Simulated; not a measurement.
**All-electron card of NbRu**

```
Nb Ru
1.0
     3.18649    0.00000    0.00000
     0.00000    3.18649    0.00000
     0.00000    0.00000    3.18649
Nb Ru
1 1
Direct
  0.00000 0.00000 0.00000
  0.50000 0.50000 0.50000
```

Atoms are numbered in the order listed.

The cell is the one relaxed in the Materials Project (mp-11516), not relaxed further here; entries there can be hypothetical.

Spin polarisation is left out, and whether a magnetic state lies lower isn't shown here.

Levels of theory: DFT, PBEsol, all-electron LAPW, scalar-relativistic; DFT, PBEsol, PAW with the program's default frozen-core files, scalar-relativistic.

For LAPW: a Γ-centred 10×10×10 k mesh, Fermi–Dirac smearing of 0.03 eV, basis error target 1 meV/atom, no spin polarisation. PAW takes a cutoff of 420 eV at this cell (files made with PBE, cores remade for this functional). The runs share mesh, smearing and spin set-up. Values come from LAPW unless marked.

```
Löwdin charges (with 0.16 e of the cell spilling out of the atomic basis, so their sizes and signs hang on that basis) : Nb1 0.13, Ru2 0.02 e
Pressure at this cell                                                                                                  : -10.28 GPa
Volume per atom                                                                                                        : 16.18 Å³
```

(1) Predict this quantity. Band gap.

(2) Give the computed value. Bader charges (from the PAW run).

(3) Give the computed value. Density of states at the Fermi level (0.2 eV bin).

Answers

(1) none: with an odd electron count and no spin polarisation the bands can't all be full, a metal in this set-up (spin order or a larger cell could open a gap).

(2) Nb1 +1.02, Ru2 -1.02 e.

(3) 3.58 states/eV per cell.

Timing: of two timed runs behind this (inputs of 2 atoms), the shorter needed 18 s of wall time and the longer 31 s, on one thread of Arm Neoverse V1. Launch command: `dft run input.yaml --threads 1 --pin off --max-ram 2048MiB --backend cpu --events-out ev --progress --plain --runs-dir out`. The hosts were shared, and the program was a development build.
